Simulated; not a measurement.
Input for the program (plane-wave DFT, PAW):

```yaml
crystal:
  lattice:
    - [1.961023657, 1.1321975363, 6.5504808254]
    - [-1.961023657, 1.1321975363, 6.5504808254]
    - [0.0, -2.2643950725, 6.5504808254]
  atoms:
    - { symbol: Ag, position: [0.5, 0.5, 0.5] }
    - { symbol: As, position: [0.0, 0.0, 0.0] }
    - { symbol: Se, position: [0.2542785707, 0.2542785707, 0.2542785707] }
    - { symbol: Se, position: [0.7457214293, 0.7457214293, 0.7457214293] }
basis:
  ecutwfc: 420
kpoints:
  mp_grid: { grid: [12, 12, 12] }
hamiltonian:
  xc: pbesol
scf:
  occupations: { method: gaussian, width: 0.1 }
output:
  forces: true
  stress: true
  eigenvalues: true
relax:
  adjacent_minimum: "off"
  f_tol: 0.005
  max_steps: 50
  cell: { stress_tol: 0.05 }
```

Run as
```bash
dft run input.yaml --threads 1 --pin off --max-ram 2560MiB --backend cpu --events-out ev --progress --plain --runs-dir out
```

Method: DFT PBEsol, scalar-relativistic, plane waves, PAW.

Abridged output:

```
Pseudopotentials: kind: paw
Pseudopotential: Ag, paw, valence charge 19, recommended cutoff 420 eV (normal)
Pseudopotential: As, paw, valence charge 15, recommended cutoff 420 eV (normal)
Pseudopotential: Se, paw, valence charge 16, recommended cutoff 420 eV (normal)
Functional definition: PBEsol
Crystal: 4 atoms, lattice volume = 87.263 Å³
Basis set: ecut = 420 eV, 1737 PW (Γ), FFT grids on a1−a3, a2−a3, a3, exchange–correlation on 54×54×96 points (8 copies of the dense FFT grid, shifted against one another)
Bands: 40, of which v1, the nominal top of the filled ones, is band 33 counted from 1 (32 counted from 0)
Symmetry: 12 space group operations
Space group: R-3m (ITA 166), of the structure as read, at distance tolerance 4.4e-5 Å
k-points: 189 of 1728
Initial density: superposition of atomic densities (neutral atoms: chi_scale 0, normalization atom), corrected by the library's trained network
Initial wavefunctions: pseudopotential atomic-orbital guess
Functional: x = pbesol(κ = 0.804, μ = 0.12345679), c = pbesol(β = 0.046)
SCF iter   1: F=—  HF=-23183.973512 eV  |F-HF|=—  |Δ(HF+E_count)|=         —  Δρ=3.54e-3  dr2=1.26e-2  ethr=1.77e-3  ⟨swp⟩=5.9  Hψ=26302  notcnv=0  defer=2
SCF iter   2: F=—  HF=-23183.976837 eV  |F-HF|=—  |Δ(HF+E_count)|=   3.33e-3  Δρ=4.23e-3  dr2=1.66e-2  ethr=1.91e-5  ⟨swp⟩=2.0  Hψ=16263  notcnv=0  defer=353
SCF iter   3: F=—  HF=-23183.970723 eV  |F-HF|=—  |Δ(HF+E_count)|=   6.11e-3  Δρ=7.38e-4  dr2=7.16e-4  ethr=1.91e-5  ⟨swp⟩=2.0  Hψ=13679  notcnv=0  defer=353
SCF iter   4: F=—  HF=-23183.970542 eV  |F-HF|=—  |Δ(HF+E_count)|=   1.81e-4  Δρ=1.36e-4  dr2=4.46e-5  ethr=1.08e-6  ⟨swp⟩=2.0  Hψ=9340  notcnv=0  defer=353
SCF iter   5: F=—  HF=-23183.970524 eV  |F-HF|=—  |Δ(HF+E_count)|=   1.79e-5  Δρ=2.45e-5  dr2=5.98e-7  ethr=6.76e-8  ⟨swp⟩=2.0  Hψ=12110  notcnv=0  defer=353
SCF iter   6: F=-23183.970524 eV  HF=-23183.970524 eV  |F-HF|=2.61e-8  |Δ(HF+E_count)|=  8.62e-10  Δρ=8.50e-6  dr2=5.51e-8  ethr=1.52e-10  ⟨swp⟩=8.4  Hψ=35408  notcnv=0
SCF 1 converged in 6 iterations: F = -23183.970524 eV  dr2 = 5.51e-8
relax step   1: F+E_penalty+E_count = -23183.97052394 eV  Δ(F+E_penalty+E_count) = +0.000e0 eV  max|allowed force component| = 5.897e-2 eV/Å  Δτ_max = 0.0000 Å  P = -3.924 GPa  Ω = 87.263 Å³  (6 SCF iters, dr2 threshold 1.00e-7 eV, accepted)
Crystal: 4 atoms, lattice volume = 78.857 Å³
Basis set: ecut = 420 eV, 1545 PW (Γ), FFT grids on a1−a3, a2−a3, a3, exchange–correlation on 54×54×96 points (8 copies of the dense FFT grid, shifted against one another)
Initial density: handed on by an earlier stage of this run
Initial wavefunctions: those handed on with the density
SCF iter   1: F=—  HF=-23184.006194 eV  |F-HF|=—  |Δ(HF+E_count)|=         —  Δρ=4.74e-3  dr2=2.17e-2  ethr=3.17e-5  ⟨swp⟩=1.0  Hψ=33790  notcnv=0
SCF iter   2: F=—  HF=-23184.002289 eV  |F-HF|=—  |Δ(HF+E_count)|=   3.90e-3  Δρ=2.08e-3  dr2=3.63e-3  ethr=3.17e-5  ⟨swp⟩=2.4  Hψ=10503  notcnv=0
SCF iter   3: F=—  HF=-23184.001560 eV  |F-HF|=—  |Δ(HF+E_count)|=   7.29e-4  Δρ=9.27e-4  dr2=8.57e-4  ethr=5.51e-6  ⟨swp⟩=1.0  Hψ=7586  notcnv=0
SCF iter   4: F=—  HF=-23184.001448 eV  |F-HF|=—  |Δ(HF+E_count)|=   1.12e-4  Δρ=3.03e-4  dr2=2.22e-4  ethr=1.30e-6  ⟨swp⟩=2.2  Hψ=10757  notcnv=0
SCF iter   5: F=—  HF=-23184.001421 eV  |F-HF|=—  |Δ(HF+E_count)|=   2.75e-5  Δρ=1.37e-4  dr2=4.21e-5  ethr=3.37e-7  ⟨swp⟩=2.0  Hψ=10158  notcnv=0
SCF iter   6: F=—  HF=-23184.001413 eV  |F-HF|=—  |Δ(HF+E_count)|=   7.45e-6  Δρ=6.19e-5  dr2=4.09e-6  ethr=6.38e-8  ⟨swp⟩=2.0  Hψ=11161  notcnv=0
SCF iter   7: F=-23184.001413 eV  HF=-23184.001413 eV  |F-HF|=2.62e-7  |Δ(HF+E_count)|=   5.14e-7  Δρ=1.44e-5  dr2=3.90e-7  ethr=6.06e-10  ⟨swp⟩=2.5  Hψ=29473  notcnv=0
SCF 2 converged in 7 iterations: F = -23184.001413 eV  dr2 = 3.90e-7
relax step   2: F+E_penalty+E_count = -23184.00141254 eV  Δ(F+E_penalty+E_count) = -3.089e-2 eV  max|allowed force component| = 7.390e-2 eV/Å  Δτ_max = 0.0306 Å  P = +3.724 GPa  Ω = 78.857 Å³  energy of the carried Pulay correction = +1.330e-3 eV  (7 SCF iters, dr2 threshold 4.00e-7 eV, accepted)
Crystal: 4 atoms, lattice volume = 82.607 Å³
Basis set: ecut = 420 eV, 1653 PW (Γ), FFT grids on a1−a3, a2−a3, a3, exchange–correlation on 54×54×96 points (8 copies of the dense FFT grid, shifted against one another)
SCF iter   1: F=—  HF=-23184.040258 eV  |F-HF|=—  |Δ(HF+E_count)|=         —  Δρ=2.07e-3  dr2=4.85e-3  ethr=7.11e-6  ⟨swp⟩=1.1  Hψ=33639  notcnv=0
SCF iter   2: F=—  HF=-23184.040069 eV  |F-HF|=—  |Δ(HF+E_count)|=   1.88e-4  Δρ=1.78e-3  dr2=2.99e-3  ethr=7.11e-6  ⟨swp⟩=2.0  Hψ=13652  notcnv=0
SCF iter   3: F=—  HF=-23184.039211 eV  |F-HF|=—  |Δ(HF+E_count)|=   8.58e-4  Δρ=3.53e-4  dr2=1.11e-4  ethr=4.53e-6  ⟨swp⟩=2.0  Hψ=13122  notcnv=0
SCF iter   4: F=—  HF=-23184.039204 eV  |F-HF|=—  |Δ(HF+E_count)|=   7.06e-6  Δρ=1.12e-4  dr2=1.61e-5  ethr=1.69e-7  ⟨swp⟩=1.6  Hψ=7743  notcnv=0
SCF iter   5: F=—  HF=-23184.039205 eV  |F-HF|=—  |Δ(HF+E_count)|=   1.10e-6  Δρ=3.17e-5  dr2=9.09e-7  ethr=2.43e-8  ⟨swp⟩=2.0  Hψ=10211  notcnv=0
SCF iter   6: F=-23184.039205 eV  HF=-23184.039205 eV  |F-HF|=5.06e-8  |Δ(HF+E_count)|=   3.73e-8  Δρ=1.47e-5  dr2=1.59e-7  ethr=6.06e-10  ⟨swp⟩=5.1  Hψ=31588  notcnv=0
SCF 3 converged in 6 iterations: F = -23184.039205 eV  dr2 = 1.59e-7
relax step   3: F+E_penalty+E_count = -23184.03920541 eV  Δ(F+E_penalty+E_count) = -3.779e-2 eV  max|allowed force component| = 3.273e-2 eV/Å  Δτ_max = 0.0052 Å  P = -0.338 GPa  Ω = 82.607 Å³  energy of the carried Pulay correction = +7.203e-4 eV  (6 SCF iters, dr2 threshold 4.00e-7 eV, accepted)
Crystal: 4 atoms, lattice volume = 82.241 Å³
Basis set: ecut = 420 eV, 1629 PW (Γ), FFT grids on a1−a3, a2−a3, a3, exchange–correlation on 54×54×96 points (8 copies of the dense FFT grid, shifted against one another)
SCF iter   1: F=—  HF=-23184.040244 eV  |F-HF|=—  |Δ(HF+E_count)|=         —  Δρ=4.42e-4  dr2=2.14e-4  ethr=2.69e-7  ⟨swp⟩=2.1  Hψ=32987  notcnv=0
SCF iter   2: F=—  HF=-23184.040201 eV  |F-HF|=—  |Δ(HF+E_count)|=   4.30e-5  Δρ=1.78e-4  dr2=3.22e-5  ethr=2.69e-7  ⟨swp⟩=2.0  Hψ=8919  notcnv=0
SCF iter   3: F=—  HF=-23184.040195 eV  |F-HF|=—  |Δ(HF+E_count)|=   6.19e-6  Δρ=6.07e-5  dr2=4.71e-6  ethr=4.88e-8  ⟨swp⟩=2.9  Hψ=12752  notcnv=0
SCF iter   4: F=—  HF=-23184.040195 eV  |F-HF|=—  |Δ(HF+E_count)|=   1.44e-7  Δρ=1.96e-5  dr2=4.03e-7  ethr=7.13e-9  ⟨swp⟩=3.0  Hψ=13027  notcnv=0
SCF iter   5: F=-23184.040195 eV  HF=-23184.040195 eV  |F-HF|=6.78e-8  |Δ(HF+E_count)|=   1.47e-8  Δρ=9.46e-6  dr2=1.43e-7  ethr=6.06e-10  ⟨swp⟩=4.4  Hψ=26586  notcnv=0
SCF 4 converged in 5 iterations: F = -23184.040195 eV  dr2 = 1.43e-7
relax step   4: F+E_penalty+E_count = -23184.04019451 eV  Δ(F+E_penalty+E_count) = -9.891e-4 eV  max|allowed force component| = 1.340e-2 eV/Å  Δτ_max = 0.0051 Å  P = -0.035 GPa  Ω = 82.241 Å³  energy of the carried Pulay correction = +7.787e-4 eV  (5 SCF iters, dr2 threshold 4.00e-7 eV, accepted)
Crystal: 4 atoms, lattice volume = 82.160 Å³
SCF iter   1: F=—  HF=-23184.040345 eV  |F-HF|=—  |Δ(HF+E_count)|=         —  Δρ=2.14e-4  dr2=5.25e-5  ethr=7.69e-8  ⟨swp⟩=2.2  Hψ=32758  notcnv=0
SCF iter   2: F=—  HF=-23184.040337 eV  |F-HF|=—  |Δ(HF+E_count)|=   8.20e-6  Δρ=9.36e-5  dr2=1.14e-5  ethr=7.69e-8  ⟨swp⟩=2.0  Hψ=8349  notcnv=0
SCF iter   3: F=—  HF=-23184.040321 eV  |F-HF|=—  |Δ(HF+E_count)|=   1.54e-5  Δρ=3.13e-5  dr2=2.33e-6  ethr=1.72e-8  ⟨swp⟩=2.4  Hψ=10204  notcnv=0
SCF iter   4: F=—  HF=-23184.040321 eV  |F-HF|=—  |Δ(HF+E_count)|=   1.37e-7  Δρ=1.42e-5  dr2=3.48e-7  ethr=3.54e-9  ⟨swp⟩=2.6  Hψ=11966  notcnv=0
SCF iter   5: F=—  HF=-23184.040321 eV  |F-HF|=—  |Δ(HF+E_count)|=   3.88e-8  Δρ=5.92e-6  dr2=9.88e-8  ethr=5.27e-10  ⟨swp⟩=2.1  Hψ=11206  notcnv=0
SCF iter   6: F=-23184.040321 eV  HF=-23184.040321 eV  |F-HF|=5.80e-9  |Δ(HF+E_count)|=   2.68e-8  Δρ=3.14e-6  dr2=1.48e-8  ethr=4.29e-11  ⟨swp⟩=4.0  Hψ=26756  notcnv=0
SCF 5 converged in 6 iterations: F = -23184.040321 eV  dr2 = 1.48e-8
relax step   5: F+E_penalty+E_count = -23184.04032096 eV  Δ(F+E_penalty+E_count) = -1.264e-4 eV  max|allowed force component| = 1.455e-3 eV/Å  Δτ_max = 0.0028 Å  P = +0.016 GPa  Ω = 82.160 Å³  energy of the carried Pulay correction = +7.916e-4 eV  (6 SCF iters, dr2 threshold 2.83e-8 eV, accepted)
Basis set: ecut = 420 eV, 1629 PW (Γ), FFT grids on a1−a3, a2−a3, a3, exchange–correlation on 54×54×90 points (8 copies of the dense FFT grid, shifted against one another)
Initial wavefunctions: pseudopotential atomic-orbital guess (no wavefunctions were taken with the density)
SCF iter   1: F=—  HF=-23184.039438 eV  |F-HF|=—  |Δ(HF+E_count)|=         —  Δρ=8.07e-5  dr2=8.59e-7  ethr=3.08e-8  ⟨swp⟩=3.0  Hψ=46560  notcnv=0
SCF iter   2: F=—  HF=-23184.039433 eV  |F-HF|=—  |Δ(HF+E_count)|=   5.48e-6  Δρ=4.23e-5  dr2=3.40e-7  ethr=1.30e-9  ⟨swp⟩=2.0  Hψ=13804  notcnv=0
SCF iter   3: F=—  HF=-23184.039433 eV  |F-HF|=—  |Δ(HF+E_count)|=   2.10e-7  Δρ=1.56e-5  dr2=6.52e-8  ethr=5.15e-10  ⟨swp⟩=1.2  Hψ=7594  notcnv=0
SCF iter   4: F=—  HF=-23184.039433 eV  |F-HF|=—  |Δ(HF+E_count)|=   1.27e-8  Δρ=2.08e-6  dr2=3.57e-9  ethr=9.88e-11  ⟨swp⟩=2.0  Hψ=9634  notcnv=0
SCF iter   5: F=—  HF=-23184.039433 eV  |F-HF|=—  |Δ(HF+E_count)|=  2.76e-10  Δρ=7.91e-7  dr2=1.47e-9  ethr=5.40e-12  ⟨swp⟩=2.0  Hψ=13800  notcnv=0
SCF iter   6: F=—  HF=-23184.039433 eV  |F-HF|=—  |Δ(HF+E_count)|=  4.55e-10  Δρ=3.16e-7  dr2=2.74e-10  ethr=2.23e-12  ⟨swp⟩=2.0  Hψ=10022  notcnv=0
SCF iter   7: F=—  HF=-23184.039433 eV  |F-HF|=—  |Δ(HF+E_count)|=  1.82e-11  Δρ=1.29e-7  dr2=4.64e-11  ethr=1.00e-12  ⟨swp⟩=1.0  Hψ=7640  notcnv=0
SCF iter   8: F=-23184.039433 eV  HF=-23184.039433 eV  |F-HF|=7.28e-12  |Δ(HF+E_count)|=  2.18e-11  Δρ=6.40e-8  dr2=6.59e-12  ethr=1.00e-12  ⟨swp⟩=4.0  Hψ=26280  notcnv=0
SCF 6 converged in 8 iterations: F = -23184.039433 eV  dr2 = 6.59e-12
SCF converged after 8 iterations
Free energy (F): -23184.039433 eV
Harris-Foulkes:  -23184.039433 eV  (|F-HF|=7.28e-12)
Internal energy: -23184.035543 eV  (E = F + TS)
E sigma→0 (E₀):  -23184.037488 eV
Entropy (-TS):   -0.003889 eV (-0.972 meV/atom)
Fermi energy:    11.723221 eV
--- Per-component energies (eV) ---
  E_band       = -1225.696377
  E_kinetic    = 866.159330
  E_local      = -8519.348355  (includes V_loc(G=0)·N_el)
  E_nonlocal   = -1768.075273
  E_hartree    = 4225.417458
  E_xc         = -468.464663
  E_vxc        = -508.935529  (∫ρ·V_xc dr)
  E_paw        = -9364.232415  (= ΣΔE_a)
  E_vpaw       = 253.669531  (= ΣTr[D̂ρ^β])
  E_aug_tail   = -0.000891  (compensation charges beyond the density's cutoff)
  E_ewald      = -8158.796802
  E_core_change = 3.306069  (= ΣΔE_core)
  E_smearing   = -0.003889  (= −TS)
--- Forces (eV/Å), atoms counted from 1 ---
  atom   1  Ag     0.00000000     0.00000000     0.00000000
  atom   2  As     0.00000000     0.00000000     0.00000000
  atom   3  Se     0.00000000     0.00000000    -0.00138180
  atom   4  Se     0.00000000     0.00000000     0.00138180
--- Stress (GPa, compression-positive) ---
        0.025082       0.000000       0.000000
        0.000000       0.025082       0.000000
        0.000000       0.000000       0.012929
  P = ⅓ Tr σ = 0.0210 GPa (0.210 kbar)
--- Band table (eV; the first three rows and the last of 189) ---
  k-point 0: bands = ["-79.8111", "-43.3460", "-43.3346", "-43.3346", "-36.3870", "-36.3870", "-36.3870", "-36.3870", "-36.3841", "-36.3841", "-36.3836", "-36.3836", "-36.3820", "-36.3818", "-24.9071", "-24.9071", "-24.9030", "-24.9030", "-24.9027", "-3.7029", "-1.7087", "1.9160", "6.8278", "6.8278", "7.1521", "7.6431", "7.6431", "8.8898", "9.2135", "9.2135", "9.5335", "10.8643", "10.8643", "12.1104", "12.7321", "12.7321", "15.6755", "18.3902", "18.7267", "18.7267"]
  k-point 1: bands = ["-79.8111", "-43.3460", "-43.3348", "-43.3346", "-36.3870", "-36.3870", "-36.3870", "-36.3870", "-36.3841", "-36.3841", "-36.3836", "-36.3836", "-36.3819", "-36.3818", "-24.9071", "-24.9070", "-24.9030", "-24.9030", "-24.9026", "-3.6305", "-1.6837", "1.9146", "6.7195", "6.8289", "7.0620", "7.6000", "7.6177", "8.2305", "9.1630", "9.5706", "9.8931", "10.2832", "10.7099", "12.3040", "12.9806", "13.0077", "16.1739", "17.8423", "18.5422", "18.7455"]
  k-point 2: bands = ["-79.8110", "-43.3459", "-43.3353", "-43.3348", "-36.3871", "-36.3870", "-36.3869", "-36.3869", "-36.3841", "-36.3841", "-36.3836", "-36.3836", "-36.3819", "-36.3817", "-24.9072", "-24.9066", "-24.9032", "-24.9030", "-24.9024", "-3.4174", "-1.6135", "1.8635", "6.4123", "6.8093", "6.8345", "7.4844", "7.5798", "7.8793", "8.7695", "9.0423", "9.6633", "10.3845", "11.1945", "12.0592", "13.5294", "13.7678", "16.5779", "17.3441", "18.1969", "18.8347"]
  k-point 188: bands = ["-79.8111", "-43.3460", "-43.3346", "-43.3346", "-36.3871", "-36.3871", "-36.3869", "-36.3869", "-36.3839", "-36.3839", "-36.3838", "-36.3838", "-36.3819", "-36.3819", "-24.9071", "-24.9071", "-24.9030", "-24.9030", "-24.9027", "-3.4989", "-2.1944", "2.6541", "6.4354", "6.8212", "6.8212", "7.6350", "7.6350", "8.3964", "9.7159", "9.7159", "9.9510", "9.9510", "10.5653", "11.5959", "13.5339", "13.5339", "16.4613", "17.4331", "18.0229", "18.0229"]
--- Relaxed structure (5 steps of the walk, 5 accepted, 1 SCFs on fresh bases) ---
  F+E_penalty+E_count = -23184.03943295 eV   max|allowed force component| = 1.382e-3 eV/Å   (the final SCF, on the basis selected at the relaxed cell)
  cell:  # Å, volume = 82.1597 Å³
    - [1.93338908, 1.11624271, 6.34497150]
    - [-1.93338908, 1.11624271, 6.34497150]
    - [0.0, -2.23248541, 6.34497150]
  atoms:
    - { symbol: Ag, position: [0.49999999, 0.49999999, 0.5] }
    - { symbol: As, position: [0.0, 0.0, 0.0] }
    - { symbol: Se, position: [0.25258681, 0.25258681, 0.25258681] }
    - { symbol: Se, position: [0.74741318, 0.74741318, 0.74741318] }
```

The relaxation met its thresholds.

Time: 90 s on 1 thread of Intel(R) Xeon(R) 6975P-C (Granite Rapids), on a shared host, peak memory 0.76 GiB.